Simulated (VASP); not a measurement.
# Sr7ZrSi6O21 (R-3) in VASP: settings compared, part 2 of 2

VASP 6.6.1. Earlier steps stand in the parts before.

## 3. Electric field gradients, r2SCAN

Contents of POSCAR:

```
Sr7ZrSi6O21
1.0
    6.8056811898      3.9292618670      3.2860342797
   -6.8056811898      3.9292618670      3.2860342797
    0.0000000000     -7.8585237339      3.2860342797
Sr Zr Si O
7 1 6 21
Direct
    0.6284410000      0.7505150000      0.1517640000
    0.8482360000      0.3715590000      0.2494850000
    0.5000000000      0.5000000000      0.5000000000
    0.3715590000      0.2494850000      0.8482360000
    0.1517640000      0.6284410000      0.7505150000
    0.2494850000      0.8482360000      0.3715590000
    0.7505150000      0.1517640000      0.6284410000
    0.0000000000      0.0000000000      0.0000000000
    0.9269660000      0.8171160000      0.5420020000
    0.5420020000      0.9269660000      0.8171160000
    0.1828840000      0.4579980000      0.0730340000
    0.4579980000      0.0730340000      0.1828840000
    0.8171160000      0.5420020000      0.9269660000
    0.0730340000      0.1828840000      0.4579980000
    0.7450950000      0.4553620000      0.7147900000
    0.0122270000      0.6813880000      0.4581670000
    0.9832250000      0.1248110000      0.2421820000
    0.1248110000      0.2421820000      0.9832250000
    0.7147900000      0.7450950000      0.4553620000
    0.4581670000      0.0122270000      0.6813880000
    0.2852100000      0.2549050000      0.5446380000
    0.4553620000      0.7147900000      0.7450950000
    0.3186120000      0.5418330000      0.9877730000
    0.0167750000      0.8751890000      0.7578180000
    0.6813880000      0.4581670000      0.0122270000
    0.2549050000      0.5446380000      0.2852100000
    0.8751890000      0.7578180000      0.0167750000
    0.7578180000      0.0167750000      0.8751890000
    0.0000000000      0.0000000000      0.5000000000
    0.5418330000      0.9877730000      0.3186120000
    0.0000000000      0.5000000000      0.0000000000
    0.9877730000      0.3186120000      0.5418330000
    0.5446380000      0.2852100000      0.2549050000
    0.5000000000      0.0000000000      0.0000000000
    0.2421820000      0.9832250000      0.1248110000
```

Contents of INCAR.step1:

```
  ALGO = Normal
  EDIFF = 1E-4
  ENCUT = 520
  GGA = PE
  ISMEAR = -1
  LASPH = T
  LCHARG = F
  LREAL = Auto
  LWAVE = T
  NBANDS = 139
  NELM = 60
  PREC = Accurate
  SIGMA = 0.02
```

Contents of INCAR.step2:

```
  ALGO = Normal
  EDIFF = 1E-8
  ENCUT = 520
  ISIF = 2
  ISMEAR = -1
  ISTART = 1
  LASPH = T
  LCHARG = F
  LEFG = T
  LMIXTAU = T
  LREAL = Auto
  LWAVE = F
  METAGGA = R2SCAN
  NBANDS = 139
  NELM = 60
  PREC = Accurate
  SIGMA = 0.02
```

Contents of KPOINTS:

```
k-points
0
Gamma
  3 3 3
```

Potentials or basis: VASP PAW PBE potentials, release 64 (Sr_sv, Zr_sv, Si, O).

Command:

```bash
> cat potpaw_PBE.64/Sr_sv/POTCAR potpaw_PBE.64/Zr_sv/POTCAR potpaw_PBE.64/Si/POTCAR potpaw_PBE.64/O/POTCAR > POTCAR
> cp INCAR.step1 INCAR
> mpirun -np 1 vasp_std > vasp.out
> cp INCAR.step2 INCAR
> mpirun -np 1 vasp_std > vasp.out
```

OUTCAR:

```text
EDIFF = 1E-8
   ENCUT = 520
   ISIF = 2
   ISMEAR = -1
   ISTART = 1
   LASPH = T
   LREAL = Auto
   METAGGA = R2SCAN
   NELM = 60
   PREC = Accurate

 ion  position               nearest neighbor table
   1  0.628  0.751  0.152-  23 2.46  19 2.50  30 2.54  27 2.65  25 2.66  34 3.07  22 3.26  13 3.29
                            29 3.30   9 3.36  12 3.43  17 3.45  10 3.57  11 3.67   4 3.91  14 4.03
   2  0.848  0.372  0.249-  16 2.46  33 2.50  25 2.54  17 2.65  32 2.66  31 3.07  26 3.26  14 3.29
                            34 3.30  12 3.36  13 3.43  28 3.45  11 3.57   9 3.67   5 3.91  10 4.03
   3  0.500  0.500  0.500-  22 2.56  33 2.56  26 2.56  15 2.56  21 2.56  19 2.56  11 3.74  13 3.74
                            12 3.74  10 3.74   9 3.74  14 3.74   6 4.31   7 4.31   2 4.31   5 4.31
   4  0.372  0.249  0.848-  25 2.46  21 2.50  20 2.54  18 2.65  23 2.66  34 3.07  33 3.26  11 3.29
                            29 3.30  14 3.36  10 3.43  24 3.45  12 3.57  13 3.67   1 3.91   9 4.03
   5  0.152  0.628  0.751-  32 2.46  22 2.50  23 2.54  24 2.65  16 2.66  31 3.07  15 3.26   9 3.29
                            34 3.30  10 3.36  11 3.43  35 3.45  13 3.57  14 3.67   2 3.91  12 4.03
   6  0.249  0.848  0.372-  20 2.46  26 2.50  16 2.54  35 2.65  30 2.66  29 3.07  21 3.26  12 3.29
                            31 3.30  11 3.36   9 3.43  27 3.45  14 3.57  10 3.67   7 3.91  13 4.03
[... 1174 lines left out ...]
   1      52.902     9.070   -61.972       0.707
   2      52.902     9.070   -61.972       0.707
   3     -13.141   -13.141    26.282       0.000
   4      52.902     9.070   -61.972       0.707
   5      52.902     9.070   -61.972       0.707
   6      52.902     9.070   -61.972       0.707
[... 27 lines left out ...]
  34     -49.660   -33.061    82.721       0.201
  35     -23.565   -21.185    44.751       0.053
----------------------------------------------------------------------

           NMR quadrupolar parameters

 Cq : quadrupolar parameter    Cq=e*Q*V_zz/h
 eta: asymmetry parameters     (V_yy - V_xx)/ V_zz
 Q  : nuclear electric quadrupole moment in mb (millibarn)
----------------------------------------------------------------------
 ion       Cq(MHz)       eta       Q (mb)
----------------------------------------------------------------------
   1      -0.150       0.707       1.000
   2      -0.150       0.707       1.000
   3       0.064       0.000       1.000
   4      -0.150       0.707       1.000
   5      -0.150       0.707       1.000
   6      -0.150       0.707       1.000
[... 27 lines left out ...]
  34       0.200       0.201       1.000
  35       0.108       0.053       1.000
----------------------------------------------------------------------
```

OUTCAR.step1:

```text
EDIFF = 1E-4
   ENCUT = 520
   GGA = PE
   ISMEAR = -1
   LASPH = T
[... 1105 lines left out ...]
     -3.24411     -2.83231      5.03000        -0.004752     -0.029604     -0.020864
     -4.07491      1.39333      4.82810        -0.028013     -0.010687      0.020864
[... 27 lines left out ...]
      3.40284      1.96463      1.64302        -0.000000      0.000000      0.000000
     -5.04330      3.83411      4.43686        -0.187763      0.001805     -0.093071
 -----------------------------------------------------------------------------------
    total drift:                                0.000000      0.000000      0.000000

  FREE ENERGIE OF THE ION-ELECTRON SYSTEM (eV)
  ---------------------------------------------------
  free  energy   TOTEN  =      -263.1882382471 eV

  energy  without entropy=     -263.1882382471  energy(sigma->0) =     -263.18823825
```

OSZICAR.step1:

```text
N       E                     dE             d eps       ncg     rms          rms(c)
DAV:   1     0.173640772786E+04    0.17364E+04   -0.12261E+05  1668   0.159E+03
DAV:   2    -0.151870146029E+03   -0.18883E+04   -0.18466E+04  2070   0.377E+02
DAV:   3    -0.296740661311E+03   -0.14487E+03   -0.14431E+03  2024   0.105E+02
DAV:   4    -0.302654007486E+03   -0.59133E+01   -0.59059E+01  2672   0.185E+01
DAV:   5    -0.302935971283E+03   -0.28196E+00   -0.28192E+00  2304   0.309E+00    0.563E+01
DAV:   6    -0.262775037878E+03    0.40161E+02   -0.20117E+02  1848   0.355E+01    0.406E+01
DAV:   7    -0.263178845864E+03   -0.40381E+00   -0.11369E+01  2392   0.872E+00    0.214E+01
DAV:   8    -0.263202953531E+03   -0.24108E-01   -0.24713E+00  2000   0.498E+00    0.404E+00
DAV:   9    -0.263154146135E+03    0.48807E-01   -0.62915E-01  2240   0.251E+00    0.114E+00
DAV:  10    -0.263185168256E+03   -0.31022E-01   -0.18193E-01  2280   0.121E+00    0.581E-01
DAV:  11    -0.263184585773E+03    0.58248E-03   -0.26270E-02  2304   0.540E-01    0.321E-01
DAV:  12    -0.263188225241E+03   -0.36395E-02   -0.97325E-03  1832   0.289E-01    0.137E-01
DAV:  13    -0.263188238247E+03   -0.13006E-04   -0.87063E-04  1872   0.102E-01
   1 F= -.26318824E+03 E0= -.26318824E+03  d E =-.147436E-13
```

Run time: 43 min. Hardware: 1 thread of Intel Xeon Platinum 8488C (Sapphire Rapids), shared host; peak memory 0.84 GiB.

Results:

| Quantity | Value |
| --- | --- |
| Free energy | -422.0383 eV |
| Pressure | -3.7 GPa |
| Largest force | 0.349 eV/Å |
| Band gap on the k mesh | 5.02 eV, direct |

Forces in eV/Å, atoms in the order of the input:
```
Sr  -0.028  0.047 -0.013
Sr   0.027  0.048  0.013
Sr   0.000  0.000  0.000
Sr   0.028 -0.047  0.013
Sr  -0.027 -0.048 -0.013
Sr  -0.055 -0.001  0.013
Sr   0.055  0.001 -0.013
Zr   0.000  0.000  0.000
Si   0.167  0.065  0.084
Si  -0.139  0.112  0.084
Si   0.028  0.177 -0.084
Si   0.139 -0.112 -0.084
Si  -0.028 -0.177  0.084
Si  -0.167 -0.065 -0.084
O   -0.055 -0.146  0.232
O   -0.308 -0.101  0.129
O    0.190 -0.060  0.149
O   -0.147 -0.134  0.149
O    0.154  0.025  0.232
O    0.241 -0.216  0.129
O   -0.154 -0.025 -0.232
O   -0.099  0.120  0.232
O   -0.067 -0.317 -0.129
O   -0.190  0.060 -0.149
O    0.067  0.317  0.129
O    0.055  0.146 -0.232
O    0.147  0.134 -0.149
O    0.043 -0.194 -0.149
O    0.000  0.000  0.000
O   -0.241  0.216 -0.129
O    0.000  0.000  0.000
O    0.308  0.101 -0.129
O    0.099 -0.120 -0.232
O    0.000  0.000  0.000
O   -0.043  0.194  0.149
```

Electric field gradients, principal values (V/Å²):
```
 atom      Vxx      Vyy      Vzz
 1 Sr    9.070   52.902  -61.972
 2 Sr    9.070   52.902  -61.972
 3 Sr  -13.141  -13.141   26.282
 4 Sr    9.070   52.902  -61.972
 5 Sr    9.070   52.902  -61.972
 6 Sr    9.070   52.902  -61.972
 7 Sr    9.070   52.902  -61.972
 8 Zr  -12.799  -12.799   25.598
 9 Si   -2.607  -37.209   39.816
10 Si   -2.607  -37.209   39.816
11 Si   -2.607  -37.209   39.816
12 Si   -2.607  -37.209   39.816
13 Si   -2.607  -37.209   39.816
14 Si   -2.607  -37.209   39.816
 15 O  -12.654  -25.578   38.232
 16 O  -13.667  -22.988   36.654
 17 O  -21.185  -23.565   44.751
 18 O  -21.185  -23.565   44.751
 19 O  -12.654  -25.578   38.232
 20 O  -13.667  -22.988   36.654
 21 O  -12.654  -25.578   38.232
 22 O  -12.654  -25.578   38.232
 23 O  -13.667  -22.988   36.654
 24 O  -21.185  -23.565   44.751
 25 O  -13.667  -22.988   36.654
 26 O  -12.654  -25.578   38.232
 27 O  -21.185  -23.565   44.751
 28 O  -21.185  -23.565   44.751
 29 O  -33.061  -49.660   82.721
 30 O  -13.667  -22.988   36.654
 31 O  -33.061  -49.660   82.721
 32 O  -13.667  -22.988   36.654
 33 O  -12.654  -25.578   38.232
 34 O  -33.061  -49.660   82.721
 35 O  -21.185  -23.565   44.751
```

Caveat: the PAW data sets were made with another functional, which shifts forces and pressure a little; an odd mesh through Γ misses points on the zone boundary, where band edges often lie.
